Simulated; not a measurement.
# NiO2 (C2/m): a series of runs

The runs below take NiO2 through single point, with r2SCAN+U.

All numbers are computed with an electronic-structure code; they aren't measurements. Logs are shortened: lines on timing, memory, paths and dates and some standing lists are left out, and cuts for length are marked.

**1. The crystal as given**

It takes space group C2/m (No. 12, monoclinic). The conventional cell has a = 4.875 Å, b = 2.814 Å, c = 4.802 Å, α = 90.00°, β = 109.55°, γ = 90.00°. Ni (site symmetry 2/m) has 6 O at 1.92 to 1.95 Å as nearest neighbours. Around O (site symmetry m) lie 3 Ni at 1.92 to 1.95 Å.

**2. Single point, r2SCAN+U, collinear spin, program default start**

The input, input.yaml:

```yaml
crystal:
  lattice:
    - [2.43769956, -1.40704974, 0.0]
    - [2.43769956, 1.40704974, 0.0]
    - [-1.60731971, 0.0, 4.52530918]
  atoms:
    - { symbol: Ni, position: [0.0, 0.0, 0.0] }
    - { symbol: O, position: [0.738, 0.738, 0.231] }
    - { symbol: O, position: [0.262, 0.262, 0.769] }
hamiltonian:
  xc: r2scan
  pseudopotentials: { kind: paw }
  hubbard: { sites: [{ species: Ni, l: d, u_eff: 5.0 }] }
magnetization:
  spin_polarized: true
kpoints:
  mp_grid: { grid: [8, 8, 4] }
scf:
  occupations: { method: gaussian, width: 0.05 }
output:
  forces: true
  stress: true
  eigenvalues: true
  write_density: true
  write_potential: true
  elf: true
  volumetric_format: npy
```

Potentials or basis: built-in PAW.

Started as:

```bash
> dft run input.yaml --threads 2 --pin off --max-ram 5632MiB --backend cpu --events-out ev --progress --plain --runs-dir out
```

Output:

```text
Warning: RAYON_NUM_THREADS=2 ignored (pool sized by the plan → 2); use --threads N
Ni: projections on atomic orbitals take those of the free atom [Ne] 3s2 3p6 3d8 4s2, of charge +0.00 (hamiltonian.pseudopotentials.projection_atoms); the dataset's partial waves leave at most 1.6e-6 of an orbital's norm unspanned inside its sphere
O: projections on atomic orbitals take those of the free atom [He] 2s2 2p4, of charge +0.00 (hamiltonian.pseudopotentials.projection_atoms); the dataset's partial waves leave at most 1.9e-8 of an orbital's norm unspanned inside its sphere
band count auto-derived: 20 (N_el = 30.0; filled up to band 15; 19 by the electrons, moments and atoms)
Engine: dft, aarch64-unknown-linux-gnu
Pseudopotentials: kind: paw
Pseudopotential: Ni, paw, valence charge 18, recommended cutoff 500 eV (meta_gga), Ni.paw
Pseudopotential: O, paw, valence charge 6, recommended cutoff 500 eV (meta_gga), O.paw
Functional definition: r2SCAN
  parameter k0 = 0.174
  parameter k1 = 0.065
  parameter a1 = 4.9479
  exchange = r2scan_x(k0 = k0, k1 = k1, a1 = a1)
  correlation = r2scan_c
Crystal: 3 atoms, lattice volume = 31.043 Å³
Basis set: ecut = 500 eV, 791 PW (Γ), exchange–correlation on 96×96×144 points (64 copies of the dense FFT grid, shifted against one another)
Bands: 20, of which v1, the nominal top of the filled ones, is band 15 counted from 1 (14 counted from 0)
Symmetry: 4 space group operations
Space group: C2/m (ITA 12), of the structure as read, at distance tolerance 3.1e-5 Å
k-points: 78 of 256
Non-local potential: Ni, projectors of the file, l = 0: 3, l = 1: 2, l = 2: 3, l = 3: 1
Non-local potential: O, projectors of the file, l = 0: 2, l = 1: 2, l = 2: 1
PAW form: soft (Blöchl's): semilocal exchange-correlation on the pseudo side does not see the compensation charge
PAW frozen core: Ni, regenerated for the run's functional (the file was generated under x = pbe(κ = 0.804, μ = 0.2195149727645171), c = pbe(β = 0.06672455060314922))
PAW frozen core: O, regenerated for the run's functional (the file was generated under x = pbe(κ = 0.804, μ = 0.2195149727645171), c = pbe(β = 0.06672455060314922))
PAW one-centre angular grid: Ni, 590 points (default); XC on 160 Gauss nodes
PAW one-centre angular grid: O, 302 points (default); XC on 160 Gauss nodes
Initial density: superposition of atomic densities (chi_scale 0.1, normalization cell, long waves kept (reshape's long-wave potential 0.20 eV rms))
Initial wavefunctions: pseudopotential atomic-orbital guess
Functional: x = r2scan, c = r2scan; τ floored in thin density (d = 2e-4 eV/Å³)
SCF iter   1: F=—  HF=-6982.908476 eV  |F-HF|=—  |Δ(HF+E_count)|=         —  Δρ=2.19e-1 (↑2.19e-1 ↓2.19e-1)  dr2=5.11e1  dr2_τ=1.17e-1  dr2_m=0.00e0  M=0.000 μB ∫|m|=0.000 μB  β_m=0.30  ethr=3.10e-3  ⟨swp⟩=5.5  Hψ=6856  notcnv=0
preconditioner: auto → none  [insulator: Δε(μ)=0.059 eV  Ē_g=16.223 eV  σ=0.050 eV  W_gap=0.58  n_scr=8 (ndim 8)  ℏωp=31.3 eV  f_vac=0.064  D(μ)=1.31/eV (n_scr^D=14)  ε∞_Penn≈4.7]
SCF iter   2: F=—  HF=-6986.080041 eV  |F-HF|=—  |Δ(HF+E_count)|=    3.17e0  Δρ=2.72e-1 (↑2.72e-1 ↓2.72e-1)  dr2=6.66e1  dr2_τ=6.80e-1  dr2_m=0.00e0  M=0.000 μB ∫|m|=0.000 μB  β_m=0.19  ethr=3.10e-3  ⟨swp⟩=4.0  Hψ=4581  notcnv=0  defer=53
SCF iter   3: F=—  HF=-6976.045666 eV  |F-HF|=—  |Δ(HF+E_count)|=    1.00e1  Δρ=7.50e-2 (↑7.50e-2 ↓7.50e-2)  dr2=3.47e0  dr2_τ=4.09e-2  dr2_m=0.00e0  M=0.000 μB ∫|m|=0.000 μB  β_m=0.61  ethr=3.10e-3  ⟨swp⟩=4.2  Hψ=4205  notcnv=0  defer=78
SCF iter   4: F=—  HF=-6977.162446 eV  |F-HF|=—  |Δ(HF+E_count)|=    1.12e0  Δρ=1.07e-1 (↑1.07e-1 ↓1.07e-1)  dr2=9.97e0  dr2_τ=1.85e-2  dr2_m=0.00e0  M=0.000 μB ∫|m|=0.000 μB  β_m=0.49  ethr=3.10e-3  ⟨swp⟩=3.4  Hψ=4011  notcnv=0  defer=78  recentre
SCF iter   5: F=—  HF=-6972.117387 eV  |F-HF|=—  |Δ(HF+E_count)|=    5.05e0  Δρ=1.71e-1 (↑1.71e-1 ↓1.65e-1)  dr2=1.21e-1  dr2_τ=1.83e-1  dr2_m=7.93e0  M=3.258 μB ∫|m|=3.258 μB  ethr=3.10e-3  ⟨swp⟩=3.0  Hψ=3801  notcnv=0  defer=76
Mixer restart at iter 5: flushing history
SCF iter   6: F=—  HF=-6974.518280 eV  |F-HF|=—  |Δ(HF+E_count)|=         —  Δρ=1.01e-1 (↑1.01e-1 ↓8.94e-2)  dr2=1.28e-1  dr2_τ=7.14e-2  dr2_m=2.52e0  M=1.026 μB ∫|m|=1.221 μB  β_m=0.49  ethr=4.04e-4  ⟨swp⟩=5.2  Hψ=9734  notcnv=0  defer=71
SCF iter   7: F=—  HF=-6975.867613 eV  |F-HF|=—  |Δ(HF+E_count)|=    1.35e0  Δρ=9.26e-2 (↑7.60e-2 ↓9.26e-2)  dr2=2.80e-1  dr2_τ=2.60e-2  dr2_m=1.95e0  M=0.339 μB ∫|m|=0.623 μB  β_m=0.75  ethr=4.04e-4  ⟨swp⟩=3.2  Hψ=7281  notcnv=0  defer=82
SCF iter   8: F=—  HF=-6978.701541 eV  |F-HF|=—  |Δ(HF+E_count)|=    2.83e0  Δρ=1.54e-1 (↑1.54e-1 ↓1.11e-1)  dr2=1.59e1  dr2_τ=9.29e-2  dr2_m=5.16e-1  M=0.000 μB ∫|m|=0.362 μB  β_m=0.19  ethr=4.04e-4  ⟨swp⟩=4.3  Hψ=8339  notcnv=0  defer=110  recentre
SCF iter   9: F=—  HF=-6976.607275 eV  |F-HF|=—  |Δ(HF+E_count)|=    2.09e0  Δρ=5.65e-2 (↑5.57e-2 ↓5.65e-2)  dr2=1.95e-2  dr2_τ=1.27e-2  dr2_m=8.88e-1  M=0.010 μB ∫|m|=0.468 μB  β_m=0.47  ethr=4.04e-4  ⟨swp⟩=4.6  Hψ=8441  notcnv=0  defer=151
[... 41 lines left out ...]
SCF iter  10: F=-6977.216205 eV  HF=-6977.216205 eV  |F-HF|=3.42e-9  |Δ(HF+E_count)|=   8.44e-8  Δρ=4.52e-6 (↑3.75e-6 ↓4.52e-6)  dr2=1.73e-9  dr2_τ=1.09e-10  dr2_m=3.93e-9  M=-0.000 μB ∫|m|=2.212 μB  ethr=3.33e-10  ⟨swp⟩=12.5  Hψ=22292  notcnv=0
SCF 2 converged in 10 iterations: F = -6977.216205 eV  dr2 = 1.73e-9
The result is that of the SCF that stage 1 started: 0.18 eV lower in free energy than the state whose close was followed first; 24 iterations were spent on what was left
Initial density: read from a saved state, or passed on in memory by an earlier SCF of this step, an earlier step, the calling program or the single point that the run made first
SCF iter   1: F=—  HF=-6976.114841 eV  |F-HF|=—  |Δ(HF+E_count)|=         —  Δρ=6.64e-2 (↑6.64e-2 ↓6.58e-6)  dr2=8.54e-1  dr2_τ=7.99e-3  dr2_m=3.13e-1  M=0.000 μB ∫|m|=1.716 μB  ethr=3.33e-6  ⟨swp⟩=1.7  Hψ=22643  notcnv=0
preconditioner: auto → none  [insulator: Δε(μ)=0.100 eV  Ē_g=15.780 eV  σ=0.050 eV  W_gap=0.51  n_scr=8 (ndim 8)  ℏωp=31.3 eV  f_vac=0.139  D(μ)=0.35/eV (n_scr^D=2)  ε∞_Penn≈4.9]
SCF iter   2: F=—  HF=-6977.214938 eV  |F-HF|=—  |Δ(HF+E_count)|=         —  Δρ=1.57e-2 (↑1.41e-2 ↓1.57e-2)  dr2=2.04e-1  dr2_τ=1.07e-3  dr2_m=4.79e-3  M=-0.000 μB ∫|m|=1.935 μB  ethr=3.33e-6  ⟨swp⟩=1.7  Hψ=16558  notcnv=0
SCF iter   3: F=—  HF=-6977.216265 eV  |F-HF|=—  |Δ(HF+E_count)|=   1.33e-3  Δρ=1.25e-3 (↑1.25e-3 ↓8.01e-4)  dr2=8.44e-4  dr2_τ=1.94e-5  dr2_m=9.33e-5  M=-0.000 μB ∫|m|=2.236 μB  ethr=3.33e-6  ⟨swp⟩=1.5  Hψ=9941  notcnv=0
SCF iter   4: F=—  HF=-6977.216205 eV  |F-HF|=—  |Δ(HF+E_count)|=   6.03e-5  Δρ=1.48e-5 (↑1.48e-5 ↓1.09e-5)  dr2=1.22e-7  dr2_τ=2.65e-9  dr2_m=2.77e-8  M=-0.000 μB ∫|m|=2.212 μB  ethr=2.81e-6  ⟨swp⟩=1.0  Hψ=7711  notcnv=0
SCF iter   5: F=-6977.216205 eV  HF=-6977.216205 eV  |F-HF|=1.38e-9  |Δ(HF+E_count)|=   5.01e-8  Δρ=1.72e-6 (↑1.19e-6 ↓1.72e-6)  dr2=1.90e-9  dr2_τ=5.84e-11  dr2_m=2.32e-10  M=-0.000 μB ∫|m|=2.212 μB  ethr=3.33e-10  ⟨swp⟩=1.3  Hψ=8376  notcnv=0
SCF iter   6: F=-6977.216205 eV  HF=-6977.216205 eV  |F-HF|=1.38e-9  |Δ(HF+E_count)|=  5.82e-11  Δρ=1.72e-6 (↑1.18e-6 ↓1.72e-6)  dr2=1.90e-9  dr2_τ=5.75e-11  dr2_m=2.37e-10  M=0.000 μB ∫|m|=2.212 μB  ethr=6.34e-12  ⟨swp⟩=1.9  Hψ=11074  notcnv=0
SCF 3 converged in 6 iterations: F = -6977.216205 eV  dr2 = 1.90e-9
Symmetry: 2 space group operations
k-points: 132 of 256
SCF iter   1: F=—  HF=-6976.099741 eV  |F-HF|=—  |Δ(HF+E_count)|=         —  Δρ=6.65e-2 (↑6.65e-2 ↓6.58e-6)  dr2=8.56e-1  dr2_τ=8.00e-3  dr2_m=3.15e-1  M=-0.000 μB ∫|m|=1.716 μB  ethr=3.33e-6  ⟨swp⟩=1.6  Hψ=38264  notcnv=0
preconditioner: auto → none  [metal: Δε(μ)=0.017 eV  Ē_g=15.782 eV  σ=0.050 eV  W_gap=0.19  n_scr=8 (ndim 8)  ℏωp=31.3 eV  f_vac=0.139  D(μ)=0.42/eV (n_scr^D=2)]
SCF iter   2: F=—  HF=-6977.263730 eV  |F-HF|=—  |Δ(HF+E_count)|=         —  Δρ=2.64e-2 (↑2.53e-2 ↓2.64e-2)  dr2=6.49e-1  dr2_τ=3.54e-3  dr2_m=3.72e-3  M=-0.000 μB ∫|m|=1.797 μB  ethr=3.33e-6  ⟨swp⟩=1.7  Hψ=29635  notcnv=0
SCF iter   3: F=—  HF=-6977.207872 eV  |F-HF|=—  |Δ(HF+E_count)|=   5.59e-2  Δρ=4.39e-3 (↑4.39e-3 ↓3.99e-3)  dr2=6.73e-4  dr2_τ=1.22e-4  dr2_m=4.64e-3  M=0.000 μB ∫|m|=2.015 μB  ethr=3.33e-6  ⟨swp⟩=1.7  Hψ=19821  notcnv=0
SCF iter   4: F=—  HF=-6977.216210 eV  |F-HF|=—  |Δ(HF+E_count)|=   8.34e-3  Δρ=5.41e-4 (↑5.41e-4 ↓2.04e-4)  dr2=1.53e-4  dr2_τ=1.47e-6  dr2_m=1.32e-5  M=-0.000 μB ∫|m|=2.219 μB  ethr=2.24e-6  ⟨swp⟩=1.0  Hψ=14756  notcnv=0
SCF iter   5: F=—  HF=-6977.216203 eV  |F-HF|=—  |Δ(HF+E_count)|=   7.75e-6  Δρ=1.14e-4 (↑1.14e-4 ↓5.29e-5)  dr2=2.33e-6  dr2_τ=8.22e-8  dr2_m=1.51e-6  M=-0.000 μB ∫|m|=2.215 μB  ethr=5.10e-7  ⟨swp⟩=1.1  Hψ=11746  notcnv=0
SCF iter   6: F=—  HF=-6977.216205 eV  |F-HF|=—  |Δ(HF+E_count)|=   1.93e-6  Δρ=1.14e-5 (↑5.26e-6 ↓1.14e-5)  dr2=2.79e-8  dr2_τ=1.61e-9  dr2_m=1.23e-8  M=0.000 μB ∫|m|=2.212 μB  ethr=3.33e-10  ⟨swp⟩=2.4  Hψ=16746  notcnv=0
SCF iter   7: F=-6977.216205 eV  HF=-6977.216205 eV  |F-HF|=6.86e-10  |Δ(HF+E_count)|=   3.80e-9  Δρ=1.06e-6 (↑1.06e-6 ↓8.17e-7)  dr2=7.57e-10  dr2_τ=1.72e-11  dr2_m=4.95e-11  M=-0.000 μB ∫|m|=2.212 μB  ethr=9.29e-11  ⟨swp⟩=1.5  Hψ=14455  notcnv=0
SCF iter   8: F=-6977.216205 eV  HF=-6977.216205 eV  |F-HF|=6.91e-10  |Δ(HF+E_count)|=  8.19e-12  Δρ=1.06e-6 (↑1.06e-6 ↓8.18e-7)  dr2=7.60e-10  dr2_τ=1.70e-11  dr2_m=5.00e-11  M=-0.000 μB ∫|m|=2.212 μB  ethr=2.52e-12  ⟨swp⟩=1.9  Hψ=18471  notcnv=0
SCF 4 converged in 8 iterations: F = -6977.216205 eV  dr2 = 7.60e-10
an SCF from another whole filling of 1 corrected shell (1 electron), with the run's symmetry operations kept, reached no lower state that the run goes on to. This is no proof of a minimum. Whole fillings of corrected shells: 2 of 2 tried, 0 with no close
SCF converged after 10 iterations
Magnetization: -0.0000 μB (15.0000 up, 15.0000 down)
Absolute magnetization: 2.2104 μB (∫|ρ↑−ρ↓|, with the PAW one-centre terms)
Spin contamination: 0.6733 ħ² per cell (⟨S²⟩ above its minimum at these occupations)
Per-site moments (μB) at R_I (Å): [(1.0287584220263017, 0.7929387986769008), (-0.4987373612761643, 0.7929387986769009), (-0.4987373612761638, 0.7929387986769008)]
Free energy (F): -6977.216205 eV
Harris-Foulkes:  -6977.216205 eV  (|F-HF|=3.42e-9)
Internal energy: -6977.215979 eV  (E = F + TS)
E sigma→0 (E₀):  -6977.216092 eV
Entropy (-TS):   -0.000225 eV (-0.075 meV/atom)
Fermi energy:    7.301218 eV
--- Per-component energies (eV) ---
  E_band       = -546.410057
  E_kinetic    = 620.113588
  E_local      = -5708.732513  (includes V_loc(G=0)·N_el)
  E_nonlocal   = 728.792192
  E_hartree    = 2373.170142
  E_xc         = -222.563581
  E_vxc        = -323.703264  (∫ρ·V_xc dr)
  E_hubbard    = 1.810623  (on-site DFT+U / exact-exchange correction)
  E_vhub       = -16.638099  (the Hubbard potential's part of the band-sum identity)
  E_paw        = -1953.876504  (= ΣΔE_a)
  E_vpaw       = -614.470350  (= ΣTr[D̂ρ^β])
  E_aug_tail   = 0.002533  (compensation charges beyond the density's cutoff)
  E_vtau       = 21.888651  (kinetic-family band-sum trace: ∫τ·v_τ [+ j·A + Jᵃ·Aᵃ] dr)
  E_ewald      = -2815.568509
  E_core_change = -0.363950  (= ΣΔE_core)
  E_smearing   = -0.000225  (= −TS)
  E_closure    = -0.000000  (closes the sum)
  Σ components = -6977.216205   (vs F -6977.216205, Δ=0.00e0)
--- Forces (eV/Å), atoms counted from 1 ---
  atom   1  Ni     0.00000000     0.00000000     0.00000000
  atom   2  O      0.22345275    -0.00000000    -1.30176877
  atom   3  O     -0.22345275     0.00000000     1.30176877
  max |Σ_I F_I| component: 2.22e-16 eV/Å
--- Stress (GPa, compression-positive) ---
       -2.231016      -0.000000       2.387442
       -0.000000      -0.732435       0.000000
        2.387316       0.000000     -13.502625
  P = ⅓ Tr σ = -5.4887 GPa (-54.887 kbar)
--- Band table (eV; the first three rows and the last of 156) ---
  k-point 0 ↑: bands = ["-101.5475", "-60.4169", "-60.4148", "-60.3285", "-12.5111", "-10.4722", "0.1158", "0.5235", "0.5453", "2.0517", "2.0707", "4.9408", "6.7184", "6.8119", "7.3829", "8.4681", "8.5854", "15.1586", "18.7570", "23.8018"]
  k-point 1 ↑: bands = ["-101.5475", "-60.4169", "-60.4148", "-60.3285", "-12.4033", "-10.6424", "0.3822", "0.5288", "0.5523", "2.0537", "2.0725", "5.0638", "6.6580", "6.7346", "6.7671", "8.5030", "8.6342", "15.9586", "18.6209", "23.6827"]
  k-point 2 ↑: bands = ["-101.5476", "-60.4169", "-60.4148", "-60.3285", "-12.2731", "-10.8328", "0.5333", "0.5594", "0.6683", "2.0557", "2.0743", "5.5113", "5.7797", "6.6004", "6.7220", "8.5361", "8.6803", "17.1008", "18.0935", "23.6182"]
  k-point 77 ↓: bands = ["-99.4918", "-58.5107", "-58.5056", "-58.3576", "-11.7784", "-11.7436", "-0.0629", "1.9202", "2.2997", "2.5566", "3.9674", "4.0880", "4.3983", "4.4359", "4.7821", "10.4723", "10.7284", "20.0089", "20.6115", "22.4099"]
Occupation matrices written to <dir>
```

Wall time 2.2 min (2 threads of Arm Neoverse V2, shared host); peak memory 0.84 GiB.

Results:

- Free energy: -6977.2162 eV
- Pressure: -5.5 GPa
- Largest force: 1.321 eV/Å
- Band gap on the k mesh: none (metal or under the smearing width)
- Net moment: 0.00 μB per cell
- Absolute moment: 2.21 μB per cell
- Site moments: Ni +1.03; O -0.50 μB

Forces on the atoms (eV/Å):
```
Ni   0.000  0.000  0.000
O    0.223  0.000 -1.302
O   -0.223  0.000  1.302
```

Eigenvalues of the final occupation matrices:
| site | spin | trace | eigenvalues |
| --- | --- | --- | --- |
| site 1 | 1 | 4.59 | 0.80 0.81 0.99 0.99 0.99 |
| site 1 | 2 | 3.52 | 0.25 0.27 1.00 1.00 1.00 |

Caveat: the magnetic or orbital state may not be the lowest; the PAW data sets come from PBE, with cores solved anew for the run's functional, which leaves a small shift of forces and pressure; forces of over 1 eV/Å show positions far from the minimum, so gaps and moduli don't describe the material at rest.

**3. Single point, r2SCAN+U, collinear spin, ferromagnetic start**

Changes to input.yaml since step 2:

```diff
@@ -6,3 +6,3 @@
   atoms:
-    - { symbol: Ni, position: [0.0, 0.0, 0.0] }
+    - { symbol: Ni, position: [0.0, 0.0, 0.0], spin: 1.0 }
     - { symbol: O, position: [0.738, 0.738, 0.231] }
@@ -23,5 +23 @@
   eigenvalues: true
-  write_density: true
-  write_potential: true
-  elf: true
-  volumetric_format: npy
```

Potentials or basis: built-in PAW.

Started as:

```bash
> dft run input.yaml --threads 2 --pin off --max-ram 5632MiB --backend cpu --events-out ev --progress --plain --runs-dir out
```

Run time: 1.9 min. Hardware: 2 threads of Arm Neoverse V2, shared host; peak memory 0.83 GiB.

The run converged. Its results:

```
Free energy            : -6977.2162 eV
Pressure               : -5.5 GPa
Largest force          : 1.321 eV/Å
Band gap on the k mesh : none (metal or under the smearing width)
Net moment             : 0.00 μB per cell
Absolute moment        : 2.21 μB per cell
Site moments           : Ni +1.03; O -0.50 μB
```

Forces in eV/Å, atoms in the order of the input:
```
Ni   0.000  0.000  0.000
O    0.224  0.000 -1.302
O   -0.224  0.000  1.302
```

Stress tensor (GPa, compression positive):
```
 -2.23   0.00   2.39
  0.00  -0.73   0.00
  2.39   0.00 -13.50
```

Levels at points of the mesh, in eV from the Fermi level:
Spin up:
| k point | band 11 | band 12 | band 13 | band 14 | band 15 | band 16 | band 17 | band 18 | band 19 | band 20 |
| --- | --- | --- | --- | --- | --- | --- | --- | --- | --- | --- |
| (0.00, 0.00, 0.00) | -5.23 | -2.36 | -0.58 | -0.49 | 0.08 | 1.17 | 1.28 | 7.86 | 11.46 | 16.50 |
| (0.00, 0.00, -0.50) | -5.23 | -1.79 | -1.52 | -0.70 | -0.58 | 1.23 | 1.38 | 9.80 | 10.79 | 16.32 |
| (0.00, -0.50, 0.00) | -4.53 | -4.15 | -2.87 | -1.96 | -1.79 | 0.59 | 0.97 | 12.93 | 13.42 | 15.76 |
| (0.00, -0.50, -0.50) | -4.54 | -4.52 | -3.20 | -2.13 | -1.38 | 1.16 | 1.27 | 11.92 | 12.30 | 16.07 |
| (-0.50, -0.50, 0.00) | -4.56 | -4.54 | -3.13 | -2.15 | -1.34 | 1.22 | 1.27 | 11.86 | 12.31 | 15.94 |
| (-0.50, -0.50, -0.50) | -4.55 | -4.24 | -2.81 | -1.96 | -1.63 | 0.48 | 1.06 | 12.99 | 13.36 | 15.43 |
Spin down:
| k point | band 13 | band 14 | band 15 | band 16 | band 17 | band 18 |
| --- | --- | --- | --- | --- | --- | --- |
| (0.00, 0.00, 0.00) | -1.63 | -1.59 | -1.49 | 3.35 | 3.43 | 7.58 |
| (0.00, 0.00, -0.50) | -2.14 | -1.74 | -1.67 | 3.36 | 3.46 | 9.34 |
| (0.00, -0.50, 0.00) | -3.10 | -2.86 | -2.49 | 3.17 | 3.37 | 12.68 |
| (0.00, -0.50, -0.50) | -3.05 | -2.65 | -2.39 | 3.34 | 3.47 | 11.80 |
| (-0.50, -0.50, 0.00) | -3.05 | -2.59 | -2.30 | 3.35 | 3.53 | 11.73 |
| (-0.50, -0.50, -0.50) | -2.90 | -2.87 | -2.52 | 3.17 | 3.43 | 12.71 |

Eigenvalues of the final occupation matrices:
```tsv
site	spin	trace	eigenvalues
site 1	1	4.59	0.80 0.81 0.99 0.99 0.99
site 1	2	3.52	0.25 0.27 1.00 1.00 1.00
```

Caveat: the magnetic or orbital state may not be the lowest; the PAW data sets come from PBE, with cores solved anew for the run's functional, which leaves a small shift of forces and pressure; forces of over 1 eV/Å show positions far from the minimum, so gaps and moduli don't describe the material at rest; the starting moments weren't kept. The state reached can hang on the start; a lower one may exist.
